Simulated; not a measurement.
Crystal: LuAs.

```
Lu As
1.0
     0.00000    2.83819    2.83819
     2.83819    0.00000    2.83819
     2.83819    2.83819    0.00000
Lu As
1 1
Cartesian
  2.8382 2.8382 2.8382
  0.0000 0.0000 0.0000
```

The cell is a database's computed one.

Base run:

| Quantity | Value |
| --- | --- |
| Program | unnamed code |
| Functional | PBE |
| Potentials or basis | all-electron LAPW, scalar-relativistic |
| Cutoff | 244 eV (chosen from the basis error) |
| Basis error allowed | 0.001 eV/atom |
| k mesh | 8 × 8 × 8 |
| Occupations | gaussian, width 0.013 eV |
| Spin | no spin polarisation |

Its results: band gap on the k mesh none (metal or under the smearing width); pressure 0.9 GPa.

Question: The run is repeated on the same cell with these changes: functional from PBE to PBEsol; occupations from gaussian, width 0.013 eV to gaussian, width 0.05 eV. What comes out?

Answer: Band gap on the k mesh none (metal or under the smearing width); pressure -2.8 GPa.

Wall-clock times with 2 atoms in the input: PBE single point, 12 s; PBEsol single point, 12 s. They ran on one thread of Arm Neoverse V1. This isn't a like-for-like benchmark. The hosts were shared, and the program was a development build.
